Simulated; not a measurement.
Input and command of a calculation (plane waves; scalar-relativistic PAW potentials unless the input names others):

```yaml
crystal:
  lattice:
    - [4.6045184578, 0.0, 0.0]
    - [-2.3022592289, 3.9876299566, 0.0]
    - [2.3022592289, -1.3292099855, 3.735757193]
  atoms:
    - { symbol: Cd, position: [0.0004265503, -0.0004265503, -0.001279651] }
    - { symbol: Te, position: [0.7495734497, 0.2504265503, 0.751279651] }
basis:
  ecutwfc: 420
kpoints:
  mp_grid: { grid: [9, 9, 9], kspacing: 0.3 }
hamiltonian:
  xc: pbesol
scf:
  occupations: { method: gaussian, width: 0.1 }
  max_iter: 50
output:
  forces: true
  eigenvalues: true
  stress: true
```

```bash
dft run input.yaml --threads 2 --pin off --max-ram 5120MiB --backend cpu --events-out ev --progress --plain --runs-dir out
```

Problem. What will the program do with this input?

Solution. The program refuses it, because of a mesh typed together with a spacing (kpoints.mp_grid.kspacing: not typed → 0.3). Without that key it is accepted.

Abridged log:
```
Error: invalid value for `kpoints.mp_grid.kspacing`: mutually exclusive with `grid` — set one or the other
```